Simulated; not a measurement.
NaAu$_{2}$: pressure against volume

NaAu$_{2}$, Fd-3m, a = 7.940 Å. The structure is a COD entry; whether it is the stable form wasn't checked. The program: PBE, PAW, 420 eV, Γ-centred 8×8×8 mesh on 6 atoms, Gaussian smearing 0.10 eV; no spin polarisation. Symmetry fixes shape and atoms, so the cell is only scaled; pressure is positive in compression.

```
V (Å³/atom) P (GPa)
     18.355    13.23
     18.981     8.91
     19.607     5.35
     20.233     2.42
     20.858     0.01
     21.484        ?
     22.110    -3.60
     22.944    -5.31
```

Take V0 = 20.858 Å³/atom, count pressures from its P0 = 0.01 GPa, fit the third-order Birch–Murnaghan form to the other rows, and predict the missing pressure.

With the Eulerian strain f = ½[(V0/V)^(2/3) − 1] and y = (P − P0)/[3f(1 + 2f)^(5/2)], the form is the line y = B0 + 1.5 B0 (B0′ − 4) f. Rows (f, y): 0.04448, 80.1; 0.03244, 78.2; 0.02105, 76.3; 0.01024, 74.6; -0.01906, 69.6; -0.03078, 67.5. Means f = 0.009728, y = 74.383; Σ(Δf)² = 0.004322, ΣΔfΔy = 0.7237; the slope is their ratio. y = 72.75 + 167.5 f GPa, so B0 = 72.8 GPa and B0′ = 4 + 2 × (167.5)/(3 × 72.75) = 5.53. At V = 21.484, f = -0.00976, y = 71.12 and P = -1.97 GPa. The run gave -1.97 GPa, the same to the digits shown.

Spin–orbit coupling is left out, which can shift energies with elements as heavy as these.

Cost: 8 runs of about 1.8 core-minutes in all, on Arm Neoverse V2 (shared hosts).